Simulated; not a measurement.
Input and command of a calculation (plane waves; scalar-relativistic PAW potentials unless the input names others):

```yaml
crystal:
  lattice:
    - [1.7876778842, 1.7876778842, 0.0]
    - [-1.7876778842, 1.7876778842, 0.0]
    - [0.0, 0.0, 3.8475909792]
  atoms:
    - { symbol: Cu, position: [0.0, 0.0, 0.0] }
    - { symbol: Cu, position: [0.5, 0.5, 0.5] }
basis:
  ecutwfc: 420
kpoints:
  mp_grid: { grid: [20, 20, 14] }
hamiltonian:
  xc: pbe
  pseudopotentials: { kind: nc }
scf:
  occupations: { method: gaussian, width: 0.1 }
  max_iter: 75
output:
  forces: true
  eigenvalues: true
  stress: true
relax:
  adjacent_minimum: "off"
  f_tol: 0.008
  max_steps: 40
  cell: { stress_tol: 0.015, fix: [c, angles] }
magnetization:
  spin_polarized: true
  spin_orbit: true
```

```bash
dft run input.yaml --threads 1 --pin off --max-ram 2560MiB --backend cpu --events-out ev --progress --plain --runs-dir out
```

**Question.** Will this input run?

**Answer.** The program refuses it, because of spin-orbit coupling on scalar files and without noncollinear: true (magnetization: not typed → {"spin_polarized": true, "spin_orbit": true}; hamiltonian.pseudopotentials: not typed → {"kind": "nc"}). Without those keys it is accepted.

Abridged log:
```
Error: 2 input errors — fix all and re-run
  1. inconsistent input (magnetization.spin_orbit, magnetization.noncollinear): true requires noncollinear: true — spin–orbit coupling acts on 2-spinor wavefunctions; set both flags
  2. inconsistent input (magnetization.spin_orbit, hamiltonian.pseudopotentials.kind): true requires a fully-relativistic hamiltonian.pseudopotentials.kind (nc_fr or paw_fr), or kind: all_electron without datasets and paw, which then solves Dirac's equation on LAPW. paw_fr resolves this project's PAW files (source: dft) by j as it reads them
```